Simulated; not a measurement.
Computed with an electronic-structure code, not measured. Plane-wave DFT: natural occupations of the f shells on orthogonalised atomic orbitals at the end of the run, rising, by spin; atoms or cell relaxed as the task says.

```
cell
1.0
    -2.3387   -2.3387    5.3145
    -2.3387   -2.3387   -5.3145
     4.6775   -4.6775    0.0000
Na Gd O
4 4 8
Direct
  0.0105 0.9974 0.4938
  0.5081 0.4965 0.0048
  0.4925 0.9964 0.7643
  0.0061 0.5077 0.2585
  0.5091 0.5032 0.4934
  0.0074 0.0053 0.0035
  0.5107 0.0088 0.2562
  0.9973 0.5148 0.7485
  0.7170 0.2853 0.4913
  0.2201 0.7723 0.0100
  0.7045 0.7562 0.2523
  0.2057 0.2640 0.7498
  0.2840 0.2170 0.2490
  0.7724 0.7167 0.7455
  0.2828 0.7152 0.5072
  0.7793 0.2170 0.9993
```

Starting moments (μB): Gd number 1 7.48, Gd number 2 7.48, Gd number 3 7.48, Gd number 4 7.48; others 0.

| quantity | value |
| --- | --- |
| cell charge | 0 e |
| spin | collinear |
| scf start | atoms |
| lower state search | off |
| functional | PBE |
| wave cutoff | 420 eV |
| k mesh | 2, 2, 2 |
| k shift | 0.5, 0.5, 0.5 mesh steps |
| gaussian smearing | 0.02 eV |
| task | relax atoms |

Results:

```tsv
shell atom	shell element	shell spin	shell occupation 1 (e)	shell occupation 2 (e)	shell occupation 3 (e)	shell occupation 4 (e)	shell occupation 5 (e)	shell occupation 6 (e)	shell occupation 7 (e)
5	Gd	up	1	1	1	1	1	1	1
5	Gd	down	0	0.01	0.01	0.01	0.03	0.03	0.04
6	Gd	up	1	1	1	1	1	1	1
6	Gd	down	0	0.01	0.01	0.01	0.03	0.03	0.04
7	Gd	up	1	1	1	1	1	1	1
7	Gd	down	0	0.01	0.01	0.01	0.03	0.03	0.04
8	Gd	up	1	1	1	1	1	1	1
8	Gd	down	0	0.01	0.01	0.01	0.03	0.03	0.04
```

Caveats: Gd without a U keeps its half-filled shell, but its 4f levels lie too near the Fermi level; occupations loosely converged; open f or d shells may hold a state above the lowest.

Time and hardware: 3 timed runs behind this (inputs of 8 to 16 atoms) needed 9.8 to 25 s of wall time each, on 8 threads of Arm Neoverse V2. Of these: PBE relaxation (16 atoms), 18 s; PBE cell relaxation (8 atoms), 25 s. Launch command: `dft run input.yaml --threads 8 --pin off --max-ram 14336MiB --backend cpu --events-out ev --progress --plain --runs-dir out`. Each time covers all that its run computed. The hosts were shared, and the program was a development build.
